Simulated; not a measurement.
SrAlSiH (P3m1): from strained cells to moduli

```xyz
4
Lattice="4.2071 0.0000 0.0000 -2.1035 3.6434 0.0000 0.0000 0.0000 4.7962" Properties=species:S:1:pos:R:3 pbc="T T T"
Sr    0.0000    0.0000    0.0255
Al    2.1035    1.2145    2.2316
Si    0.0000    2.4290    2.6602
H     2.1035    1.2145    0.4689
```

Unless marked otherwise, the numbers come from PBEsol, all-electron LAPW, scalar-relativistic. k mesh 6×6×4, strains of ±0.008, fixed occupations, basis error target 0.5 meV/atom. The cell was relaxed by PAW under this functional, which moved its volume by -4 % from the database entry's. The structure is one entry of a database and needn't be the stable phase.

The cell is trigonal and carries a residual pressure of -0.05 GPa at this level. Each strain component that symmetry leaves independent is applied at ±0.008, the ions relax wherever a strain frees them, and the stress (tension positive, GPa) is read. Shears are engineering strains, γ = 2ε.

```
strain    size      σxx      σyy      σzz      σyz     σxz     σxy
    xx  -0.008  -1.2254  -0.3353  -0.0948  -0.1269  0.0000  0.0000
    xx  +0.008   1.1980   0.3420   0.3011   0.1183  0.0000  0.0000
    zz  -0.008  -0.1904  -0.1904  -0.3702   0.0000  0.0000  0.0000
    zz  +0.008   0.2069   0.2069   0.5839   0.0000  0.0000  0.0000
    yz  -0.008  -0.1099   0.1315   0.1052  -0.3545  0.0000  0.0000
    yz  +0.008   0.1351  -0.1135   0.1052   0.3573  0.0000  0.0000
```

A central difference gives one constant, for example C11 ≈ (1.1980 − (-1.2254))/(0.016) = 151.5 GPa; the program then imposes the crystal's symmetry on the whole matrix.

(1) What are the independent elastic constants?

(2) Is the crystal stable against homogeneous strain?

(3) What moduli does a random aggregate of grains have?

(4) With the density of 3.246 g/cm³, how fast does sound travel, and what Debye temperature follows?

(5) How far do the constants move if PAW replaces LAPW in the same cell?

(6) How do the constants change if the ions are clamped to the homogeneous strain?

## Answers

(1) C11 = 151.5, C12 = 42.3, C13 = 24.8, C14 = 15.3, C33 = 59.6, C44 = 44.5 GPa.

(2) The least eigenvalue of the 6×6 matrix is 33.4 GPa, so yes.

(3) Voigt and Reuss bounds: B from 48.3 to 60.7 and G from 39.8 to 46.8 GPa; their means are B = 54.5 and G = 43.3 GPa. Then E = 9BG/(3B + G) = 102.7 GPa, ν = (3B − 2G)/(6B + 2G) = 0.186 and B/G = 1.26, on the brittle side of Pugh's 1.75 (a rule of thumb, made for metals; it doesn't predict ductility here).

(4) 

```csv
direction,slow (m/s),middle (m/s),fast (m/s)
x,3208,4498,6831
y,3612,4100,6880
z,3702,3702,4287
```

The mean of v⁻³ over directions and branches gives v_m = 3936 m/s and θ_D = (ħ/k_B) v_m (6π²n)^(1/3) = 444 K, n being atoms per volume. Young's modulus spans 53 to 153 GPa over directions, and the universal anisotropy index is 1.13.

(5) 

```json
{"constant": "C11", "LAPW (GPa)": "151.5", "PAW (GPa)": "151.8", "difference": "0.3"}
{"constant": "C12", "LAPW (GPa)": "42.3", "PAW (GPa)": "42.7", "difference": "0.4"}
{"constant": "C13", "LAPW (GPa)": "24.8", "PAW (GPa)": "24.9", "difference": "0.1"}
{"constant": "C14", "LAPW (GPa)": "15.3", "PAW (GPa)": "15.3", "difference": "0.0"}
{"constant": "C33", "LAPW (GPa)": "59.6", "PAW (GPa)": "59.5", "difference": "-0.1"}
{"constant": "C44", "LAPW (GPa)": "44.5", "PAW (GPa)": "44.4", "difference": "-0.1"}
```

(6) Clamped values, with the change against relaxed ions: C11 = 163.2 (+11.7), C12 = 32.4 (-10.0), C13 = 23.1 (-1.7), C14 = 18.5 (+3.2), C33 = 89.6 (+29.9), C44 = 46.7 (+2.2) GPa.

Limits of these numbers: constants at zero field, no piezoelectric stiffening; the frozen-core PAW files of the compared runs were fitted under PBE, their cores solved anew for this functional.

Run times: 3 timed runs behind this (PBEsol elastic-constant; inputs of 4 atoms) took 97 s to 14 min of wall time each, on 2 threads of Arm Neoverse V1. Launch command: `dft run input.yaml --threads 2 --pin off --max-ram 5120MiB --backend cpu --events-out ev --progress --plain --runs-dir out`. The hosts were shared, so the times are rough. The program was a development build.
